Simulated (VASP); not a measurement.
# Settings for MgS: elastic tensor from stress against strain

MgS, Fm-3m (no. 225), 2 atoms in the cell. R2SCAN, elastic tensor from stress against strain; PAW potentials S, Mg (PBE set). VASP 6.6.1.

Wanted: bulk modulus within 1.5 %; shear modulus within 3 %; lowest eigenvalue of the elastic tensor within 5 %.

Geometry: relaxed with this functional.

The series start from Plane-wave cutoff (eV): 390; k mesh: 8x8x8; Strain step: 0.005; SCF threshold (eV): 1e-7; Ions under strain: relaxed at each strain. Each series keeps the choices made before it, and each single choice may use up half of a tolerance. Times cover all steps of a run.

## Plane-wave cutoff (eV)

| Plane-wave cutoff (eV) | Bulk modulus (GPa) | Shear modulus (GPa) | Lowest eigenvalue of the elastic tensor (GPa) |
|---|---|---|---|
| 260 | 80.39 | 58.41 | 60.7 |
| 300 | 80.84 | 58.33 | 60.92 |
| 340 | 81.02 | 58.3 | 60.97 |
| 390 | 81.1 | 58.33 | 60.99 |
| 470 (reference) | 81.28 | 58.25 | 60.84 |

Chosen: 300, the loosest value from which every tighter one stays within half of the tolerance.

## k mesh

| k mesh | Bulk modulus (GPa) | Shear modulus (GPa) | Lowest eigenvalue of the elastic tensor (GPa) | Time (s) |
|---|---|---|---|---|
| 4x4x4 | 82.54 | 58.84 | 62.16 | 53 |
| 6x6x6 | 80.65 | 57.95 | 60.47 | 66 |
| 8x8x8 | 80.84 | 58.33 | 60.92 | 96 |
| 10x10x10 | 80.66 | 58.19 | 60.8 | 128 |
| 14x14x14 (reference) | 80.65 | 58.24 | 60.83 | 286 |

Chosen: 6x6x6.

## Strain step

| Strain step | Bulk modulus (GPa) | Shear modulus (GPa) | Lowest eigenvalue of the elastic tensor (GPa) | Time (s) |
|---|---|---|---|---|
| 0.005 | 80.65 | 57.95 | 60.47 | 66 |
| 0.0025 | 80.46 | 58.1 | 60.99 | 60 |
| 0.01 | 80.77 | 58.21 | 60.78 | 60 |
| 0.02 | 81.13 | 58.55 | 60.98 | 61 |
| 0.04 | 82.72 | 59.38 | 61.1 | 54 |

Chosen: 0.005; no other choice that stays within half of the tolerance saves 30 % of the time.

## SCF threshold (eV)

| SCF threshold (eV) | Bulk modulus (GPa) | Shear modulus (GPa) | Lowest eigenvalue of the elastic tensor (GPa) | Time (s) |
|---|---|---|---|---|
| 1e-6 | 73.35 | 57.98 | 60.61 | 47 |
| 1e-7 | 80.65 | 57.95 | 60.47 | 66 |
| 1e-8 (reference) | 80.65 | 57.95 | 60.47 | 66 |

Chosen: 1e-7.

The looser choice saves no time here (66 s against 66 s for 1e-8).

## Ions under strain

| Ions under strain | Bulk modulus (GPa) | Shear modulus (GPa) | Lowest eigenvalue of the elastic tensor (GPa) | Time (s) |
|---|---|---|---|---|
| relaxed at each strain | 80.65 | 57.95 | 60.47 | 66 |
| clamped | 80.65 | 57.95 | 60.47 | 59 |

Chosen: relaxed at each strain.

## All choices together

| Input | Bulk modulus (GPa) | Shear modulus (GPa) | Lowest eigenvalue of the elastic tensor (GPa) | Time (s) |
|---|---|---|---|---|
| program defaults, k mesh 6x6x6 (naive) | 76.99 | 53.45 | 53.2 | 9.6 |
| chosen settings | 80.65 | 57.95 | 60.47 | 66 |
| reference settings throughout | 80.95 | 58.25 | 60.85 | 494 |

The tolerance is met.

The naive input against the chosen one: PREC left to the program instead of Accurate; ENCUT left to the program instead of 300; EDIFF left to the program instead of 1e-7; ISMEAR left to the program instead of 0; SIGMA left to the program instead of 0.02; LREAL left to the program instead of no; LASPH left to the program instead of yes.

## The input

INCAR:
```
SYSTEM = MgS
ALGO = Normal ; EDIFF = 1E-7
EDIFFG = -0.002 ; ENCUT = 300
IBRION = 2 ; ISIF = 2
ISMEAR = 0 ; KPAR = 4
LASPH = .True. ; LCHARG = .False.
LMIXTAU = .True. ; LREAL = .False.
LWAVE = .False. ; METAGGA = R2SCAN
NELM = 120 ; NSW = 30
PREC = Accurate ; SIGMA = 0.02
```

KPOINTS:
```
Automatic mesh
0
Gamma
  6 6 6
  0 0 0
```

POSCAR.step1:
```
MgS
 1.0000000000000000
     0.0000000000000000    2.5962376860860963    2.5962376860860963
     2.5832564976556660    0.0000000000000000    2.5962376860860963
     2.5832564976556660    2.5962376860860963    0.0000000000000000
 S   Mg
   1   1
Direct
  0.5000000000000000  0.5000000000000000  0.5000000000000000
  0.0000000000000000  0.0000000000000000  0.0000000000000000
```

POSCAR.step2:
```
MgS
 1.0000000000000000
     0.0000000000000000    2.5962376860860963    2.5962376860860963
     2.6092188745165266    0.0000000000000000    2.5962376860860963
     2.6092188745165266    2.5962376860860963    0.0000000000000000
 S   Mg
   1   1
Direct
  0.5000000000000000  0.4999999999999999  0.5000000000000000
  0.0000000000000000  0.0000000000000000 -0.0000000000000000
```

POSCAR.step3:
```
MgS
 1.0000000000000000
     0.0000000000000000    2.5897470918708811    2.5897470918708811
     2.5962376860860963   -0.0064905942152152    2.5962376860860963
     2.5962376860860963    2.5962376860860963   -0.0064905942152152
 S   Mg
   1   1
Direct
  0.5000000000000000  0.5000000000000000  0.5000000000000000
  0.0000000000000000  0.0000000000000000  0.0000000000000000
```

POSCAR.step4:
```
MgS
 1.0000000000000000
     0.0000000000000000    2.6027282803013114    2.6027282803013114
     2.5962376860860963    0.0064905942152152    2.5962376860860963
     2.5962376860860963    2.5962376860860963    0.0064905942152152
 S   Mg
   1   1
Direct
  0.5000000000000000  0.5000000000000000  0.5000000000000000
  0.0000000000000000  0.0000000000000000 -0.0000000000000000
```

Commands (each step's output is kept before the next begins):
```
cat potpaw_PBE.64/S/POTCAR potpaw_PBE.64/Mg/POTCAR > POTCAR
cp POSCAR.step1 POSCAR
mpirun -np 4 vasp_std > vasp.out
rm WAVECAR CHG
cp POSCAR.step2 POSCAR
mpirun -np 4 vasp_std > vasp.out
rm WAVECAR CHG
cp POSCAR.step3 POSCAR
mpirun -np 4 vasp_std > vasp.out
rm WAVECAR CHG
cp POSCAR.step4 POSCAR
mpirun -np 4 vasp_std > vasp.out
```

Limits: the cell was relaxed beforehand at a higher cutoff and on a dense mesh; whether these settings would do for relaxing it wasn't tried.

The chosen input took VASP 6.6.1 66 s on 4 cores (AMD EPYC 9R45 (Zen 5)), a shared host.

## An input that fails: stress not computed (ISIF 0)

It runs to its end, but its output holds no elastic tensor.

Changes against the starting input:
```
(all steps)
- ISIF = 2
+ ISIF = 0
```
